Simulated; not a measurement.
# HfH2: a tetragonal deformation path

One table from this session's results is given with a row withheld; the runs are named, their logs left out.

Computed with an electronic-structure code (DFT r2SCAN, scalar-relativistic, plane waves, PAW, unless a step's input says otherwise).

### The structure to begin with

It takes space group I4/mmm (No. 139, tetragonal). The conventional cell has a = 3.478 Å, b = 3.478 Å, c = 4.361 Å, α = 90.00°, β = 90.00°, γ = 90.00°. Around Hf (site symmetry 4/mmm) lie 8 H at 2.05 Å. H (site symmetry -4m2) is surrounded by 4 Hf at 2.05 Å.

As a file:

```cif
data_structure
_symmetry_space_group_name_H-M 'I4/mmm'
_symmetry_Int_Tables_number 139
_cell_length_a 3.4780
_cell_length_b 3.4780
_cell_length_c 4.3610
_cell_angle_alpha 90.000
_cell_angle_beta 90.000
_cell_angle_gamma 90.000
_cell_volume 52.75
loop_
_atom_site_label
_atom_site_type_symbol
_atom_site_symmetry_multiplicity
_atom_site_Wyckoff_symbol
_atom_site_fract_x
_atom_site_fract_y
_atom_site_fract_z
_atom_site_occupancy
Hf1 Hf 2 a 0.00000 0.00000 0.00000 1
H1 H 4 d 0.00000 0.50000 0.25000 1
```

The structure comes from the Crystallography Open Database.

Set-up of the first run:

input.yaml reads:

```yaml
crystal:
  lattice:
    - [-1.739, 1.739, 2.1805]
    - [1.739, -1.739, 2.1805]
    - [1.739, 1.739, -2.1805]
  atoms:
    - { symbol: Hf, position: [0.0, 0.0, 0.0] }
    - { symbol: H, position: [0.75, 0.25, 0.5] }
    - { symbol: H, position: [0.25, 0.75, 0.5] }
basis:
  ecutwfc: 500
kpoints:
  mp_grid: { grid: [8, 8, 8] }
hamiltonian:
  xc: r2scan
scf:
  occupations: { method: gaussian, width: 0.1 }
output:
  forces: true
  stress: true
  eigenvalues: true
```

Started as:

```sh
$ dft run input.yaml --threads 1 --pin off --max-ram 2560MiB --backend cpu --events-out ev --progress --plain --runs-dir out
```

Steps of the session up to this table: A first look at the start; The reference: the undisturbed cell on the scan's mesh; Point ρ = 0.850; At ρ = 1.200; Point ρ = 0.920; At ρ = 1.100; At ρ = 0.960; Point ρ = 1.050; Point ρ = 0.800; At ρ = 1.300.

One of the session's tables, all rows but one given; the rest of the session is left out.

It belongs to the step «The scan collected». 

| ρ | ΔE (meV/atom) | pressure (GPa) |
| --- | --- | --- |
| 0.800 | 93.3 | -5.6 |
| 0.850 | 45.6 | -4.9 |
| 0.920 | 10.2 | -3.9 |
| 0.960 | 2.0 | -3.3 |
| 1.000 | 0.0 | -2.9 |
| 1.050 | 3.7 | -2.5 |
| 1.100 | ? | ? |
| 1.200 | 5.0 | -2.3 |
| 1.300 | 1.3 | -2.7 |

Q: Estimate the row for ρ = 1.100 from the others.

Worked estimate for «ΔE (meV/atom)». A straight line through the neighbours (1.050, 3.7) and (1.200, 5.0) gives 3.7 + (5.0 − 3.7) × (1.100 − 1.050) / (1.200 − 1.050) = 4.1; a parabola fitted to 4 rows on both sides gives 5.0.

As computed: ΔE (meV/atom): 9.5; pressure (GPa): -2.2. In «ΔE (meV/atom)» the line misses by -5.4 and the parabola by -4.5. Between these rows the values bend or scatter more than so simple an estimate can follow.

Run times: 10 of the runs behind this (r2SCAN single point; inputs of 3 atoms) needed 2.4 to 48 s of wall time each (median 38 s), on one thread of Arm Neoverse V2 or Intel Xeon Platinum 8488C (Sapphire Rapids). The hosts were shared with other jobs. The program was a development build.
